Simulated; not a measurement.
# How much do the gradients of Al7C3N3 depend on the method?

Cell: a Materials Project structure (computed, not necessarily an observed phase).

```cif
data_Al7C3N3
_symmetry_space_group_name_H-M 'P6_3mc'
_symmetry_Int_Tables_number 186
_cell_length_a 3.2514
_cell_length_b 3.2514
_cell_length_c 32.0793
_cell_angle_alpha 90.000
_cell_angle_beta 90.000
_cell_angle_gamma 120.000
loop_
_atom_site_label
_atom_site_type_symbol
_atom_site_symmetry_multiplicity
_atom_site_Wyckoff_symbol
_atom_site_fract_x
_atom_site_fract_y
_atom_site_fract_z
Al1 Al 2 a 0.0000 0.0000 0.6111
Al2 Al 2 a 0.0000 0.0000 0.3917
Al4 Al 2 b 0.3333 0.6667 0.6836
Al5 Al 2 b 0.3333 0.6667 0.9698
Al6 Al 2 a 0.0000 0.0000 0.2414
Al7 Al 2 b 0.3333 0.6667 0.5317
Al8 Al 2 b 0.3333 0.6667 0.8130
C15 C 2 b 0.6667 0.3333 0.2520
C16 C 2 a 0.0000 0.0000 0.4998
C19 C 2 a 0.0000 0.0000 0.6712
N21 N 2 b 0.3333 0.6667 0.9121
N23 N 2 a 0.0000 0.0000 0.3340
N25 N 2 b 0.6667 0.3333 0.0885
```

One atom of each set is listed.

First run. Level of theory: DFT, PBE, plane waves and PAW, scalar-relativistic, 420 eV cutoff, Γ-centred 12×12×1 k-points, Fermi–Dirac smearing 0.05 eV.

| site | V_zz (10²¹ V/m²) | η |
| --- | --- | --- |
| Al1 | -3.20 | 0.00 |
| Al2 | -2.46 | 0.00 |
| Al4 | 5.21 | 0.00 |
| Al5 | -3.42 | 0.00 |
| Al6 | 6.35 | 0.00 |
| Al7 | -4.34 | 0.00 |
| Al8 | -2.15 | 0.00 |
| C15 | 1.30 | 0.00 |
| C16 | -0.17 | 0.00 |
| C19 | 1.37 | 0.00 |
| N21 | -0.58 | 0.00 |
| N23 | -0.60 | 0.00 |
| N25 | -0.24 | 0.00 |

Second run. The same atoms and settings, except that the functional is r2SCAN and the cutoff is 500 eV.

Q: Given the first result, estimate the second.

A: 

| site | V_zz | η | change of V_zz |
| --- | --- | --- | --- |
| Al1 | -3.25 | 0.00 | -0.05 |
| Al2 | -2.48 | 0.00 | -0.02 |
| Al4 | 5.17 | 0.00 | -0.04 |
| Al5 | -3.44 | 0.00 | -0.02 |
| Al6 | 6.32 | 0.00 | -0.03 |
| Al7 | -4.41 | 0.00 | -0.07 |
| Al8 | -2.19 | 0.00 | -0.04 |
| C15 | 1.39 | 0.00 | +0.09 |
| C16 | -0.25 | 0.00 | -0.08 |
| C19 | 1.46 | 0.00 | +0.09 |
| N21 | -0.66 | 0.00 | -0.08 |
| N23 | -0.68 | 0.00 | -0.08 |
| N25 | -0.32 | 0.00 | -0.08 |

The largest change of V_zz is on C19, from 1.37 to 1.46. In per cent, |V_zz| changes by -1 to +2 on Al (all sites that start above 2).

With no gap above 0.1 eV, as in a metal, the gradients converge slowly in k; expect changes of a tenth or more on a denser mesh. Semilocal functionals make gaps too small and can close them, so the real compound need not be a metal.
For the second run: With these PAW files V_zz is typically within 2 to 3 % of all-electron values, but misses above 10 % occur on Al.

Timing: of two timed runs behind this (inputs of 26 atoms), the shorter took 62 s of wall time and the longer 2.1 min, on one thread of Arm Neoverse V2. Launch command: `dft run input.yaml --threads 1 --pin off --max-ram 2560MiB --backend cpu --events-out ev --progress --plain --runs-dir out`. The hosts were shared, so the times are rough. The program was a development build.
